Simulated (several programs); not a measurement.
## CsBe2BO3F2 (R32): methods side by side

Measured values to be reproduced:
- volume: 13.58 Å³ an atom (293 K; Crystallography Open Database)

CsBe2BO3F2 (from a published structure), relaxed with r2SCAN in the unnamed code, was computed with several methods. It is trigonal, R32 (No. 155); conventional cell a = 4.459 Å, c = 21.345 Å, 13.61 Å³ an atom. Around Cs lie 6 F at 2.97 Å; around Be lie 1 F at 1.53 Å and 3 O at 1.64 Å; around B lie 3 O at 1.37 Å; around O lie 1 B at 1.37 Å and 2 Be at 1.64 Å; around F lie 1 Be at 1.53 Å and 3 Cs at 2.97 Å. No spin polarisation; the structure comes from an open crystallographic database, the properties from the calculation.

Space group R32:H (No. 155). a = 4.459 Å, b = 4.459 Å, c = 21.345 Å, α = 90.00°, β = 90.00°, γ = 120.00°
```tsv
atom	site	symmetry	x	y	z
Cs	3a	32	0.0000	0.0000	0.0000
Be	6c	3.	0.0000	0.0000	0.1925
B	3b	32	0.3333	0.6667	0.1667
O	9e	.2	0.0254	0.3588	0.1667
F	6c	3.	0.0000	0.0000	0.2643
```

Gaps and times are for a single point on this cell; volume and bulk modulus come from each method's own relaxation or energy curve at fixed shape, which is too stiff where a cell has free coordinates or axes. Times are rough, from shared hosts (Arm Neoverse N1; NVIDIA H100 80GB HBM3). A double dagger marks a value from a curve with shape and coordinates held. Gaps from k meshes are read at a limited set of points (mesh, symmetry points, PBE's band edges), so each method's own least gap may be somewhat smaller. Minimal bases can be far off for gaps. Times of the plane-wave ladder aren't listed, since it ran on unlike processors and cards. d marks a direct gap, i an indirect one (no mark: not told apart), a dash a value that wasn't computed or didn't pass its checks.

```json
{"method": "light PBE (260 eV and a coarse mesh)", "kind": "light plane-wave", "gap (eV)": "6.07 i", "own volume (Å³/atom)": "–", "bulk modulus (GPa)": "–", "atoms computed": "9", "processor time": "7.2 s"}
{"method": "PBE+SOC", "kind": "semilocal", "gap (eV)": "6.12 i", "own volume (Å³/atom)": "–", "bulk modulus (GPa)": "–", "atoms computed": "9", "processor time": "–"}
{"method": "PBE", "kind": "semilocal", "gap (eV)": "6.13 i", "own volume (Å³/atom)": "14.18", "bulk modulus (GPa)": "93‡", "atoms computed": "9", "processor time": "–"}
{"method": "r2SCAN", "kind": "semilocal", "gap (eV)": "6.68 i", "own volume (Å³/atom)": "13.61", "bulk modulus (GPa)": "103‡", "atoms computed": "9", "processor time": "–"}
{"method": "HSE06", "kind": "hybrid", "gap (eV)": "7.83 i", "own volume (Å³/atom)": "–", "bulk modulus (GPa)": "–", "atoms computed": "9", "processor time": "–"}
{"method": "PBE0", "kind": "hybrid", "gap (eV)": "8.59 i", "own volume (Å³/atom)": "–", "bulk modulus (GPa)": "–", "atoms computed": "9", "processor time": "–"}
{"method": "PBE/SZV (CP2K)", "kind": "small basis", "gap (eV)": "4.18 i", "own volume (Å³/atom)": "–", "bulk modulus (GPa)": "–", "atoms computed": "9", "processor time": "–"}
{"method": "PBE/DZVP (CP2K)", "kind": "small basis", "gap (eV)": "6.24 i", "own volume (Å³/atom)": "14.16‡", "bulk modulus (GPa)": "93‡", "atoms computed": "9", "processor time": "–"}
```

Against HSE06 (7.83 eV) and with closed or daggered gaps left aside, the nearest gap at the points sampled is that of PBE0 (+0.76 eV) and the farthest that of PBE/SZV (CP2K) (-3.65 eV). HSE06 is only a yardstick of convenience: for gaps this wide it usually falls short of measured ones, so a larger value can be the better one.

Volumes against r2SCAN's: PBE +4.2 %.

Runs without a result: GLLB-SC (GPAW) (single point, out of time).

Comparison with experiment:
- Volume, measured 13.58 Å³ an atom: PBE +4.4 %, r2SCAN +0.2 %.
The calculations are for a static lattice; samples hold vibrations, temperature and, in optical gaps, excitons. A measured value is shown where most reports agree with it, and only for the quantities listed.

Only the rows marked +SOC include spin-orbit coupling.
